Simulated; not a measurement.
Crystal: NiS2 (Vaesite).

```
Ni S
1.0
     5.68730    0.00000    0.00000
     0.00000    5.68730    0.00000
     0.00000    0.00000    5.68730
Ni S
4 8
Direct
  0.00000 0.50000 0.50000
  0.50000 0.50000 0.00000
  0.50000 0.00000 0.50000
  0.00000 0.00000 0.00000
  0.39550 0.10450 0.89550
  0.10450 0.89550 0.39550
  0.89550 0.39550 0.10450
  0.60450 0.60450 0.60450
  0.60450 0.89550 0.10450
  0.89550 0.10450 0.60450
  0.10450 0.60450 0.89550
  0.39550 0.39550 0.39550
```

Base run:

```yaml
Program: an electronic-structure code
Functional: PBEsol
Potentials_or_basis: built-in PAW
Cutoff: 420 eV
Density_cutoff: 1680 eV
k_mesh: 4 × 4 × 4
Occupations: fermi-dirac, width 0.05 eV
Spin: collinear spin, ferromagnetic start
Starting_moments: "[1.0, 1.0, 1.0, 1.0, 0.0, 0.0, 0.0, 0.0, 0.0, 0.0, 0.0, 0.0] μB"
```

Its results: band gap on the k mesh none (metal or under the smearing width); pressure -7.7 GPa; net moment 0.72 μB per cell; site moments Ni +0.39, -0.63; S +0.01, +0.03 μB; largest force 0.443 eV/Å.

Task: The run is repeated on the same cell with these changes: k mesh from 4 × 4 × 4 to 5 × 5 × 5. What comes out?

Result: Band gap on the k mesh none (metal or under the smearing width); pressure -7.9 GPa; net moment -0.37 μB per cell; site moments Ni -0.29, +0.59; S +0.00, -0.03 μB; largest force 0.481 eV/Å.

Caveats: the PAW data sets come from PBE, with cores solved anew for the run's functional, which leaves a small shift of forces and pressure.

Not every run made on this cell is shown here.

Time and hardware: of two timed runs behind this (PBEsol band structure; inputs of 12 atoms), the shorter needed 2.4 min of wall time and the longer 3.2 min, on 4 threads of Arm Neoverse V1. Launch command: `dft run input.yaml --threads 4 --pin off --max-ram 11264MiB --backend cpu --events-out ev --progress --plain --runs-dir out`. The hosts were shared with other jobs. The program was a development build.
